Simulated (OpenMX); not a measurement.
AlCu under changes of volume

One of the cells (13.638 Å³/atom); the others are scaled copies at fixed shape and fractional positions:

```xyz
10
Lattice="4.0557 0.0000 0.0000 2.0103 5.9867 0.0000 2.0213 2.0893 5.6169" Properties=species:S:1:pos:R:3 pbc="T T T"
Cu    2.0201    2.5200    3.1139
Cu    6.0673    5.5560    2.5030
Cu    4.0443    6.0539    4.0676
Cu    4.0430    2.0221    1.5493
Cu    0.0000    0.0000    0.0000
Al    2.0248    0.5375    1.3447
Al    6.0626    7.5385    4.2721
Al    2.0167    3.5442    0.8449
Al    6.0707    4.5318    4.7720
Al    4.0437    4.0380    2.8084
```

The cell comes from a database or a generator and needn't be the stable form of this composition.

| Item | Value |
| --- | --- |
| Program | OpenMX 3.8.5 |
| Functional | LDA |
| Potentials or basis | OpenMX 2013 LDA set, Cu6.0H-s3p2d2, Al7.0-s2p2d1, fixed grid of 50 × 75 × 75 points |
| k mesh | 7 × 5 × 5 |
| Occupations | fermi-dirac, width 0.05 eV |
| Spin | no spin polarisation |

```tsv
volume (Å³/atom)	energy over the lowest point (meV/atom)	largest force (eV/Å)
12.820	5.85	0.211
13.092	0.45	0.160
13.365	0.00	0.205
13.638	?	?
13.911	11.95	0.136
14.183	23.31	0.166
14.456	37.86	0.175
```

What does the run at 13.638 Å³/atom give?

Energy over the lowest point 4.01 meV/atom; largest force 0.193 eV/Å.

Worked out: A Birch-Murnaghan fit of order 3 (a polynomial in V^(-2/3)) to the other rows has its minimum at 13.25 Å³/atom with B0 = V·E''(V) = 133 GPa and B' = 4.8 at fixed shape and positions, which overstates the stiffness. It gives 4.00 meV/atom at 13.638 Å³/atom, against the run's 4.01.

Energies are extrapolated to zero smearing.

Caveats: the basis of atomic orbitals isn't converged, which shifts pressures, moduli and gaps.

Time and hardware: 6 of the runs behind this (LDA single point; inputs of 10 atoms) took 6.1 to 7.3 min of wall time each (median 6.5 min), on one thread of Arm Neoverse V2. Launch command: `openmx AlCu.dat -nt 1 > AlCu.std`. The hosts were shared, so the times are rough.
